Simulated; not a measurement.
Crystal: Zn2SeS.

```xyz
4
Lattice="3.9093 0.0000 0.0000 0.0000 3.9093 0.0000 0.0000 0.0000 5.5221" Properties=species:S:1:pos:R:3 pbc="T T T"
Se    0.0000    0.0000    2.7611
Zn    0.0000    1.9546    1.3084
Zn    1.9546    0.0000    4.2137
S     1.9546    1.9546    0.0000
```

The cell comes from a database or a generator and needn't be the stable form of this composition.

Base run:

| Quantity | Value |
| --- | --- |
| Program | unnamed code |
| Functional | PBEsol |
| Potentials or basis | built-in PAW |
| Cutoff | 420 eV |
| Density cutoff | 1680 eV |
| k mesh | 7 × 7 × 5 |
| Occupations | fermi-dirac, width 0.05 eV |
| Spin | no spin polarisation |

Its results: band gap on the k mesh 1.49 eV, direct; pressure -1.2 GPa; largest force 0.006 eV/Å.

The run is repeated on the same cell with these changes: functional from PBEsol to LDA. What comes out?

Band gap on the k mesh 1.37 eV, direct; pressure -3.6 GPa; largest force 0.010 eV/Å.

LDA binds more tightly than PBEsol, so the same cell stands under less pressure.

Caveats: the PAW data sets come from PBE, with cores solved anew for the run's functional, which leaves a small shift of forces and pressure.

Not every run made on this cell is shown here.

Wall times with 4 atoms in the input: PBEsol band structure, 22 s on one thread of Intel Xeon at 2.3 GHz; LDA band structure, 24 s on 2 threads of Arm Neoverse V1. Each time covers all that its run computed. The hosts were shared, and the program was a development build.
